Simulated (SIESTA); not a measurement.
The system is CuPd.

```xyz
2
Lattice="1.5173 -2.1970 0.0000 1.5173 2.1970 0.0000 0.0000 0.0000 4.1880" Properties=species:S:1:pos:R:3 pbc="T T T"
Pd    1.5173    0.0000    2.0940
Cu    0.0000    0.0000    0.0000
```

The cell comes from a database or a generator and needn't be the stable form of this composition.

Base run:

```yaml
Program: SIESTA 5.4.2
Functional: PBEsol
Potentials_or_basis: PseudoDojo 0.4 standard (PBEsol files)
Basis: DZP (energy shift 0.003 Ry; two zetas on semicore shells)
Grid_cutoff: 800 Ry
Energy_shift: 0.003 Ry
k_mesh: 11 × 11 × 7
Occupations: fermi-dirac, width 0.05 eV
Spin: no spin polarisation
```

Its results: band gap on the k mesh none (metal or under the smearing width); pressure -8.1 GPa.

The run is repeated on the same cell with these changes: functional from PBEsol to LDA; potentials or basis from PseudoDojo 0.4 standard (PBEsol files) to PseudoDojo 0.4 standard (LDA files). What comes out?

Band gap on the k mesh none (metal or under the smearing width); pressure -13.6 GPa.

Caveats: short orbitals over semicore shells can move pressures by several GPa; the basis of atomic orbitals isn't converged, which shifts pressures, moduli and gaps.

Not every run made on this cell is shown here.

Wall times with 2 atoms in the input: LDA band structure, 65 s on one thread of Arm Neoverse V2; PBEsol band structure, 81 s on one thread of Arm Neoverse V1. Launch command of the longer: `siesta < CuPd.fdf > CuPd.out 2>&1`. This isn't a like-for-like benchmark. The hosts were shared, so the times are rough.
